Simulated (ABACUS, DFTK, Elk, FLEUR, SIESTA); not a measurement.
Equation of state of TiC under PBEsol

Symmetry: Fm-3m, No. 225, cubic system. Conventional cell: a = 4.331 Å, b = 4.331 Å, c = 4.331 Å, α = 90.00°, β = 90.00°, γ = 90.00°. Ti (site symmetry m-3m) has 6 C at 2.17 Å as nearest neighbours. C (site symmetry m-3m) has 6 Ti at 2.17 Å as nearest neighbours.

The cell is a database's computed one, not the measured one.

The cell was scaled at fixed shape and fractions and run with SIESTA, files PseudoDojo sr-pbesol-0.4.1-standard, DZP (energy shift 0.003 Ry; two zetas on semicore shells); PBEsol, k mesh 11 × 11 × 11 on the cell of 2 atoms, fermi-dirac occupations of 0.05 eV, no spin polarisation, no spin-orbit coupling. Energies are those that the program minimises, any entropy of the smearing included. For a metal such a mesh isn't converged to the digits shown.

| V (Å³/atom) | energy over the lowest row (meV/atom) |
| --- | --- |
| 9.5485 | 14.13 |
| 9.7516 | 3.22 |
| 9.9548 | 0.00 |
| 10.1580 | 3.70 |
| 10.3611 | 13.61 |
| 10.5643 | ? |
| 10.7674 | 49.79 |

Fit the third-order Birch-Murnaghan form, give V0, B0 and B′, and predict the energy left open.

With y = (V0/V)^(2/3), E = E0 + (9 V0 B0/16) [(y - 1)³ B′ + (y - 1)² (6 - 4y)]. Least squares through the rows shown give V0 = 9.9445 Å³/atom, E0 = -0.01 meV, B0 = 268.2 GPa (1 eV/Å³ = 160.218 GPa) and B′ = 4.09, with a largest miss of 0.01 meV. At V = 10.5643 the form with these constants gives 29.17 meV; the run gave 29.18 meV an atom. Other set-ups at this level, from all their volumes (Å³/atom, GPa): ABACUS, PseudoDojo NC SR 0.4.1 PBEsol standard, plane waves: V0 9.902, B0 267.9; DFTK, PseudoDojo SR PBEsol 0.4.1 standard (PBEsol): V0 9.902, B0 267.9; Elk, all-electron APW+lo, large basis: V0 9.893, B0 268.1; FLEUR, all-electron, FLAPW: V0 9.891, B0 267.9. Measured volume: 10.13 Å³/atom (a printed reference work), so the fit lies -1.8 % from it. The runs are for a static lattice.

Wall times with 2 atoms in the input, where recorded: PBEsol equation of state in SIESTA, 6 min on one thread. The hosts were shared with other jobs.
